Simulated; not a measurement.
# Choice of functional: Sb

```yaml
crystal:
  lattice:
    - [2.15060, 1.24165, 3.74400]
    - [-2.15060, 1.24165, 3.74400]
    - [0.00000, -2.48330, 3.74400]
  atoms:
    - { symbol: Sb, position: [0.23364, 0.23364, 0.23364] }
    - { symbol: Sb, position: [0.76636, 0.76636, 0.76636] }
```

Atom numbers follow the list: Sb1, Sb2.

Structure: COD 9009654, as refined from experiment and not relaxed.

No spin–orbit coupling, which matters for the heavy atoms here.

One fixed cell is solved with several functionals by LAPW (all electrons), scalar-relativistically. A positive pressure means that the functional wants a larger cell.

Settings: a Γ-centred 9×9×9 k mesh, Fermi–Dirac smearing of 0.05 eV, basis error target 0.5 meV/atom, no spin polarisation.

(1) One of the runs gave P (GPa) = -0.79, force Sb1 z (eV/Å) = 0.054, lowest level at Γ above −25 eV, from the valence-band top or, without a gap, the Fermi level (eV) = -12.77. Which setting was it?
A. PBEsol
B. r²SCAN
C. LDA
D. PBE

Answers

(1) C. The full set:
```tsv
setting	P (GPa)	force Sb1 z (eV/Å)	lowest level at Γ above −25 eV, from the valence-band top or, without a gap, the Fermi level (eV)
PBE	3.13	0.199	-12.78
LDA	-0.79	0.054	-12.77
PBEsol	0.43	0.144	-12.77
r²SCAN	2.10	0.028	-13.46
```

Timing: 4 timed runs behind this (inputs of 2 atoms) needed 9.4 to 35 s of wall time each, on one thread of AMD EPYC 9R45 (Zen 5), where recorded. Launch command: `dft run input.yaml --threads 1 --pin off --max-ram 2048MiB --backend cpu --events-out ev --progress --plain --runs-dir out`. Some hosts were shared, and the program was a development build.
